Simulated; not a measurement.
Runs of the program on InGaAs2. Symmetry: R3m, No. 160, trigonal system. The conventional cell has a = 4.229 Å, b = 4.229 Å, c = 20.702 Å, α = 90.00°, β = 90.00°, γ = 120.00°. Around In (site symmetry 3m) lie 4 As at 2.62 to 2.68 Å. Around As (site symmetry 3m) lie 3 Ga at 2.56 Å and 1 In at 2.68 Å. Around As (site symmetry 3m) lie 1 Ga at 2.48 Å and 3 In at 2.62 Å. Ga (site symmetry 3m) is surrounded by 4 As at 2.48 to 2.56 Å. The cell comes from a database or a generator and needn't be the stable form of this composition.

```csv
cell,target pressure (GPa),gap on the mesh (eV),pressure (GPa)
relaxed,0,none,0.0
relaxed to 10 GPa,10,(a),10.0
relaxed to 30 GPa,30,0.48,30.0
relaxed to 20 GPa,20,0.60,20.0
relaxed to 5 GPa,5,none,5.0
relaxed to 2 GPa,2,none,2.0
```

Alike in all rows: task relaxation of cell and atoms; level PBEsol; potentials or basis built-in PAW; no spin polarisation; k mesh 7 × 7 × 7; cutoff (eV) 420; smearing fermi-dirac 0.05 eV.

Problem. Fill in the values left out.

Solution. (a) 0.25.

Caveats: the plane-wave basis is chosen anew once the cell has moved, so the energies of steps on either side of that aren't comparable; the PAW data sets come from PBE, with cores solved anew for the run's functional, which leaves a small shift of forces and pressure; odd divisions of the mesh miss points on the zone boundary, where band edges often lie, so the gap on the mesh can be too wide (some runs); spin-orbit coupling is left out, which moves the levels of the heavy elements (some runs).

A k mesh can miss the band edges, and the runs leave out spin-orbit coupling on As, Ga, In.

A gap of «none» marks a metal or a gap under the smearing width.

Run times: 6 timed runs behind this (PBEsol cell relaxation; inputs of 4 atoms) took 56 to 72 s of wall time each (median 62 s), on 2 threads of Arm Neoverse V1. Launch command: `dft run input.yaml --threads 2 --pin off --max-ram 5632MiB --backend cpu --events-out ev --progress --plain --runs-dir out`. The hosts were shared, and the program was a development build.
